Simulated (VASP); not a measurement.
# SiTe2 (P-3m1) in VASP: further runs

The runs below take SiTe2 through single point, with PBE.

All numbers are computed with VASP 6.6.1; they aren't measurements. Logs are shortened: lines on timing, memory, paths and dates and some standing lists are left out, and cuts for length are marked.

## (1) The structure

The structure is trigonal, space group P-3m1 (No. 164). The conventional cell has a = 3.800 Å, b = 3.800 Å, c = 7.079 Å, α = 90.00°, β = 90.00°, γ = 120.00°. Te (site symmetry 3m) is surrounded by 3 Si at 2.72 Å. Around Si (site symmetry -3m) lie 6 Te at 2.72 Å.

The cell comes from a database or a generator and needn't be the stable form of this composition.

## (2) Single point, PBE, spin-orbit coupling, no magnetisation

Contents of INCAR:

```
SYSTEM = SiTe2
ALGO = Normal
EDIFF = 1E-7
ENCUT = 400
GGA = PE
GGA_COMPAT = .False.
ISIF = 2
ISMEAR = 0
LASPH = .True.
LCHARG = .False.
LORBIT = 11
LREAL = .False.
LSORBIT = .True.
LWAVE = .False.
MAGMOM = 0 0 0 0 0 0 0 0 0
NBANDS = 32
NELM = 100
PREC = Normal
SIGMA = 0.02
```

Contents of KPOINTS:

```
k-points
0
Gamma
  7 7 4
  0 0 0
```

Contents of POSCAR:

```
SiTe2
1.0
    3.8004703723      0.0000000000      0.0000000000
   -1.9002351861      3.2913038887      0.0000000000
    0.0000000000      0.0000000000      7.0790864000
Te Si
2 1
Direct
    0.6666666667      0.3333333333      0.2265916000
    0.3333333333      0.6666666667      0.7734084000
    0.0000000000      0.0000000000      0.0000000000
```

Potentials or basis: VASP PAW PBE potentials, release 64 (Te, Si).

Run with:

```
cat potpaw_PBE.64/Te/POTCAR potpaw_PBE.64/Si/POTCAR > POTCAR
mpirun -np 1 vasp_ncl > vasp.out
```

OUTCAR:

```text
SYSTEM = SiTe2
   EDIFF = 1E-7
   ENCUT = 400
   GGA = PE
   ISIF = 2
   ISMEAR = 0
   LASPH = .True.
   LORBIT = 11
   LREAL = .False.
   LSORBIT = .True.
   NELM = 100
   PREC = Normal

 Found     28 irreducible k-points:

 Following reciprocal coordinates:
            Coordinates               Weight
  0.000000  0.000000  0.000000      1.000000
  0.142857  0.000000  0.000000      6.000000
  0.285714 -0.000000  0.000000      6.000000
  0.428571 -0.000000  0.000000      6.000000
  0.142857  0.142857  0.000000      6.000000
  0.285714  0.142857  0.000000     12.000000
   k-points           NKPTS =     28   k-points in BZ     NKDIM =     28   number of bands    NBANDS=     32
   number of dos      NEDOS =    301   number of ions     NIONS =      3
   total plane-waves  NPLWV =  14400
   dimension x,y,z NGX =    20 NGY =   20 NGZ =   36
   dimension x,y,z NGXF=    40 NGYF=   40 NGZF=   72
   ions per type =               2   1
   NGX,Y,Z   is equivalent  to a cutoff of   8.75,  8.75,  8.45 a.u.
   NGXF,Y,Z  is equivalent  to a cutoff of  17.50, 17.50, 16.91 a.u.
 SYSTEM =  SiTe2
   PREC   = normal    normal or accurate (medium, high low for compatibility)
   ISTART =      0    job   : 0-new  1-cont  2-samecut
   ICHARG =      2    charge: 1-file 2-atom 10-const
   ISPIN  =      1    spin polarized calculation?
   LNONCOLLINEAR =      T non collinear calculations
   LSORBIT =      T    spin-orbit coupling
   LASPH  =      T    aspherical Exc in radial PAW
   ENCUT  =  400.0 eV  29.40 Ry    5.42 a.u.   6.20  6.20 11.54*2*pi/ulx,y,z
   NELM   =    100;   NELMIN=  2; NELMDL= -5     # of ELM steps
   EDIFF  = 0.1E-06   stopping-criterion for ELM
   LREAL  =      F    real-space projection
   EDIFFG = 0.1E-05   stopping-criterion for IOM
   NSW    =      0    number of steps for IOM
   IBRION =     -1    ionic relax: 0-MD 1-quasi-New 2-CG
   NFREE  =      0    steps in history (QN), initial steepest desc. (CG)
   ISIF   =      2    stress and relaxation
   ISYM   =      2    0-nonsym 1-usesym 2-fastsym
   POTIM  = 0.5000    time-step for ionic-motion
   TEBEG  =    0.0;   TEEND  =   0.0 temperature during run
   PSTRESS=    0.0 pullay stress
   NELECT =      16.0000    total number of electrons
   NUPDOWN=      -1.0000    fix difference up-down
   EMIN   =  10.00;   EMAX   =-10.00  energy-range for DOS
   EFERMI =   0.00;   METHOD = LEGACY
   ISMEAR =     0;   SIGMA  =   0.02  broadening in eV -4-tet -1-fermi 0-gaus
   EFERMI_NEDOS =   21; number of points for ismear=-14 and -15
   IALGO  =     38    algorithm
   IMIX   =      4    mixing-type and parameters
     AMIX     =   0.40;   BMIX     =  1.00
     AMIX_MAG =   1.60;   BMIX_MAG =  1.00
[... 234 lines left out ...]
  Total        0.1943607      0.1943607      1.0238228      0.0000000      0.0000000      0.0000000
  in kB        3.5167102      3.5167102     18.5247699      0.0000000      0.0000000      0.0000000
  external PRESSURE =       8.5193968 kB  Pullay stress =       0.0000000 kB

 VOLUME and BASIS-vectors are now :
 -----------------------------------------------------------------------------
  energy-cutoff  :      400.00
  volume of cell :       88.55
      direct lattice vectors                 reciprocal lattice vectors
     3.800470372  0.000000000  0.000000000     0.263125325  0.151915477  0.000000000
    -1.900235186  3.291303889  0.000000000     0.000000000  0.303830954  0.000000000
     0.000000000  0.000000000  7.079086400     0.000000000  0.000000000  0.141261166

 POSITION                                       TOTAL-FORCE (eV/Angst)
 -----------------------------------------------------------------------------------
      1.90024      1.09710      1.60406        -0.000000      0.000000      0.246472
     -0.00000      2.19420      5.47502         0.000000     -0.000000     -0.246472
      0.00000      0.00000      0.00000        -0.000000      0.000000      0.000000
 -----------------------------------------------------------------------------------
    total drift:                                0.000000      0.000000     -0.000000

  FREE ENERGIE OF THE ION-ELECTRON SYSTEM (eV)
  ---------------------------------------------------
  free  energy   TOTEN  =       -11.8118917033 eV

  energy  without entropy=      -11.8112720718  energy(sigma->0) =      -11.81158189

 Spin-Orbit-Coupling matrix elements

 Ion:    1  E_soc:     -0.2257441
 l=   1
     0.0000000    -0.0359992    -0.0405563
    -0.0359992     0.0000000    -0.0359992
    -0.0405563    -0.0359992     0.0000000
 l=   2
     0.0000000    -0.0000235     0.0000000    -0.0000235    -0.0001278
    -0.0000235     0.0000000    -0.0000508     0.0000061    -0.0000235
     0.0000000    -0.0000508     0.0000000    -0.0000508     0.0000000
    -0.0000235     0.0000061    -0.0000508     0.0000000    -0.0000235
    -0.0001278    -0.0000235     0.0000000    -0.0000235     0.0000000
 l=   3
     0.0000000     0.0000000     0.0000000     0.0000000     0.0000000     0.0000000     0.0000000
     0.0000000     0.0000000     0.0000000     0.0000000     0.0000000     0.0000000     0.0000000
     0.0000000     0.0000000     0.0000000     0.0000000     0.0000000     0.0000000     0.0000000
     0.0000000     0.0000000     0.0000000     0.0000000     0.0000000     0.0000000     0.0000000
[... 29 lines left out ...]
 l=   2
     0.0000000     0.0000000     0.0000000     0.0000000     0.0000000
     0.0000000     0.0000000     0.0000000     0.0000000     0.0000000
     0.0000000     0.0000000     0.0000000     0.0000000     0.0000000
     0.0000000     0.0000000     0.0000000     0.0000000     0.0000000
     0.0000000     0.0000000     0.0000000     0.0000000     0.0000000
 l=   3
     0.0000000     0.0000000     0.0000000     0.0000000     0.0000000     0.0000000     0.0000000
     0.0000000     0.0000000     0.0000000     0.0000000     0.0000000     0.0000000     0.0000000
     0.0000000     0.0000000     0.0000000     0.0000000     0.0000000     0.0000000     0.0000000
     0.0000000     0.0000000     0.0000000     0.0000000     0.0000000     0.0000000     0.0000000
     0.0000000     0.0000000     0.0000000     0.0000000     0.0000000     0.0000000     0.0000000
     0.0000000     0.0000000     0.0000000     0.0000000     0.0000000     0.0000000     0.0000000
     0.0000000     0.0000000     0.0000000     0.0000000     0.0000000     0.0000000     0.0000000

 total charge

# of ion       s       p       d       tot
------------------------------------------
    1        1.397   1.933   0.041   3.371
    2        1.397   1.933   0.041   3.371
    3        0.772   0.727   0.000   1.499
--------------------------------------------------
tot          3.566   4.592   0.082   8.240

 magnetization (x)

# of ion       s       p       d       tot
------------------------------------------
    1        0.000   0.000   0.000   0.000
    2        0.000   0.000   0.000   0.000
    3        0.000   0.000   0.000   0.000
--------------------------------------------------
tot          0.000   0.000   0.000   0.000

 magnetization (y)

# of ion       s       p       d       tot
------------------------------------------
    1        0.000   0.000   0.000   0.000
    2        0.000   0.000   0.000   0.000
    3       -0.000  -0.000   0.000  -0.000
--------------------------------------------------
tot         -0.000   0.000   0.000   0.000

 magnetization (z)

# of ion       s       p       d       tot
------------------------------------------
    1        0.000   0.000   0.000   0.000
    2        0.000   0.000   0.000   0.000
    3        0.000  -0.000   0.000   0.000
--------------------------------------------------
tot          0.000  -0.000   0.000   0.000
```

Wall time 58 s (1 thread of Intel Xeon Platinum 8488C (Sapphire Rapids), shared host); peak memory 0.24 GiB.

The run converged, but some of its settings lie outside the range that counts as converged, so its numbers aren't taken as properties of the crystal.

Results:

```yaml
Free_energy: -11.8119 eV
Pressure: 0.9 GPa
Largest_force: 0.246 eV/Å
Valence_electrons_inside_the_program's_atomic_spheres: Te 3.37; Si 1.50
```

Caveat: this functional lacks dispersion, which binds the layers, so the pressure and a relaxed spacing across them are unreliable.

## (3) Single point, PBE, spin-orbit coupling, no magnetisation

INCAR, as its differences from that of step 2:

```diff
@@ -8,3 +8,3 @@
 ISMEAR = 0
-LASPH = .True.
+LASPH = .False.
 LCHARG = .False.
@@ -17,3 +17,3 @@
 NELM = 100
-PREC = Normal
+PREC = Accurate
 SIGMA = 0.02
```

KPOINTS is that of step 2.

POSCAR is that of step 2.

Potentials or basis: VASP PAW PBE potentials, release 64 (Te, Si).

Run with:

```
cat potpaw_PBE.64/Te/POTCAR potpaw_PBE.64/Si/POTCAR > POTCAR
mpirun -np 1 vasp_ncl > vasp.out
```

Run time: 2.1 min. Hardware: 1 thread of Intel Xeon Platinum 8488C (Sapphire Rapids), shared host; peak memory 0.37 GiB.

These settings aren't checked as converged: the numbers below hold their error.

Results:

| Item | Value |
| --- | --- |
| Free energy | -11.8097 eV |
| Pressure | 0.9 GPa |
| Largest force | 0.249 eV/Å |
| Valence electrons inside the program's atomic spheres | Te 3.37; Si 1.50 |

Caveat: this functional lacks dispersion, which binds the layers, so the pressure and a relaxed spacing across them are unreliable.

## (4) Single point, PBE, spin-orbit coupling, no magnetisation

INCAR, as its differences from that of step 3:

```diff
@@ -3,3 +3,3 @@
 EDIFF = 1E-7
-ENCUT = 400
+ENCUT = 340
 GGA = PE
@@ -8,3 +8,3 @@
 ISMEAR = 0
-LASPH = .False.
+LASPH = .True.
 LCHARG = .False.
```

Contents of KPOINTS:

```
k-points
0
Gamma
  8 8 4
  0 0 0
```

POSCAR is that of step 3.

Run with:

```
cat potpaw_PBE.64/Te/POTCAR potpaw_PBE.64/Si/POTCAR > POTCAR
mpirun -np 1 vasp_ncl > vasp.out
```

Wall time 88 s (1 thread of Intel Xeon Platinum 8488C (Sapphire Rapids), shared host); peak memory 0.31 GiB.

The run converged, but some of its settings lie outside the range that counts as converged, so its numbers aren't taken as properties of the crystal.

Results:

| Quantity | Value |
| --- | --- |
| Free energy | -11.7957 eV |
| Pressure | 0.9 GPa |
| Largest force | 0.296 eV/Å |
| Valence electrons inside the program's atomic spheres | Te 3.37; Si 1.50 |

Caveat: this functional lacks dispersion, which binds the layers, so the pressure and a relaxed spacing across them are unreliable.
